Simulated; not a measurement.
## An input for Pt

The cell (1 atom) is Pt as a measured crystal structure (space group Fm-3m). Source: COD entry 1011111; it may be a high-temperature, high-pressure or metastable form.

The calculation used DFT, PBE, PAW, plane waves, scalar-relativistic in a development build ahead of 0.2.0.

```yaml
crystal:
  lattice:
    - [0.0, 2.014, 2.014]
    - [2.014, 0.0, 2.014]
    - [2.014, 2.014, 0.0]
  atoms:
    - { symbol: Pt, position: [0.0, 0.0, 0.0] }
hamiltonian:
  xc: pbe
  pseudopotentials: { kind: paw }
basis:
  ecutwfc: 420
kpoints:
  mp_grid: { grid: [12, 12, 12] }
scf:
  occupations: { method: fermi_dirac, width: 0.05 }
  lower_state_search: "off"
  algorithm: density_mixing
  max_iter: 50
  mixing: { algorithm: broyden, ndim: 8, beta: 1.2 }
output:
  forces: true
  stress: true
```

Launched as:
```sh
dft run input.yaml --threads 2 --pin off --max-ram 5120MiB --backend cpu --events-out ev --progress --plain --runs-dir out
```

Machine: 2 threads of Arm Neoverse V1 (shared host).

Q: Does the program run this input?

A: No, it refuses it: invalid value for `scf.mixing.beta`: must be finite and in (0, 1]; got 1.2

Q: What has to change?

A: The setting at fault is “Broyden, β 1.2, history 8”: with the default settings (MSR1 mixing, preconditioner none) the same cell converges in 6 iterations, with no gap on the k-mesh. Changes that cure it: β lowered to 0.3 (6 iterations).
